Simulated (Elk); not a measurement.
**Compton profiles of ThS (Fm-3m)**

```xyz
2
Lattice="0.0000 2.8410 2.8410 2.8410 0.0000 2.8410 2.8410 2.8410 0.0000" Properties=species:S:1:pos:R:3 pbc="T T T"
Th    0.0000    0.0000    0.0000
S     2.8410    2.8410    2.8410
```

Level of theory, where no other is named: PBEsol, all-electron APW+lo in Elk 11.2.3 with local patches, scalar-relativistic. k mesh 8×8×8, Fermi-Dirac smearing of 0.027 eV, RKmax 7.5. Cell and positions are as listed in the database, not relaxed.

The momentum density of the 28 electrons in bands (cores left out) is summed up to 8 bohr⁻¹ and integrated over planes: J(p) = ∬ ρ(p) d²p⊥, in electrons a cell per bohr⁻¹, impulse approximation, no correlation correction.

Task: What are the directional profiles (Cartesian directions)?

Result: 

```json
{"p (bohr⁻¹)": "0.00", "J[100]": "10.605", "J[110]": "10.825", "J[111]": "11.005"}
{"p (bohr⁻¹)": "0.25", "J[100]": "10.317", "J[110]": "10.324", "J[111]": "10.354"}
{"p (bohr⁻¹)": "0.50", "J[100]": "9.373", "J[110]": "9.399", "J[111]": "9.132"}
{"p (bohr⁻¹)": "0.75", "J[100]": "7.332", "J[110]": "7.275", "J[111]": "7.399"}
{"p (bohr⁻¹)": "1.00", "J[100]": "4.864", "J[110]": "4.844", "J[111]": "4.847"}
{"p (bohr⁻¹)": "1.25", "J[100]": "2.927", "J[110]": "2.900", "J[111]": "2.917"}
{"p (bohr⁻¹)": "1.50", "J[100]": "2.067", "J[110]": "2.163", "J[111]": "2.187"}
{"p (bohr⁻¹)": "1.75", "J[100]": "1.811", "J[110]": "1.812", "J[111]": "1.805"}
{"p (bohr⁻¹)": "2.00", "J[100]": "1.610", "J[110]": "1.593", "J[111]": "1.594"}
{"p (bohr⁻¹)": "2.25", "J[100]": "1.448", "J[110]": "1.415", "J[111]": "1.417"}
{"p (bohr⁻¹)": "2.50", "J[100]": "1.228", "J[110]": "1.243", "J[111]": "1.231"}
{"p (bohr⁻¹)": "2.75", "J[100]": "1.043", "J[110]": "1.052", "J[111]": "1.047"}
{"p (bohr⁻¹)": "3.00", "J[100]": "0.850", "J[110]": "0.845", "J[111]": "0.856"}
{"p (bohr⁻¹)": "3.25", "J[100]": "0.689", "J[110]": "0.679", "J[111]": "0.674"}
{"p (bohr⁻¹)": "3.50", "J[100]": "0.526", "J[110]": "0.525", "J[111]": "0.520"}
{"p (bohr⁻¹)": "3.75", "J[100]": "0.377", "J[110]": "0.382", "J[111]": "0.387"}
{"p (bohr⁻¹)": "4.00", "J[100]": "0.278", "J[110]": "0.282", "J[111]": "0.281"}
```

Task: How many electrons have |p| along the first direction under 4 bohr⁻¹?

Result: Twice the area under J[100] is 25.95 (the cutoff trims the planes, and the coarse grid in p adds an error of a per cent or so) of 28; the rest lies at higher momentum, in the tails that orthogonality to the cores and any tightly bound shells give, or beyond the cutoff.

Limits of these numbers: no spin-orbit coupling on heavy atoms; this read-out of Elk was held against a second program or published values on a few crystals only; momentum cutoff trims the tails of tight shells; anisotropy of a metal carries mesh noise.

The Elk run behind this (2 atoms in its input, one SCF iteration) needed 80 s (wall time) on one thread of Arm Neoverse V1. Command: `OMP_NUM_THREADS=1 elk`. The host was shared with other jobs.
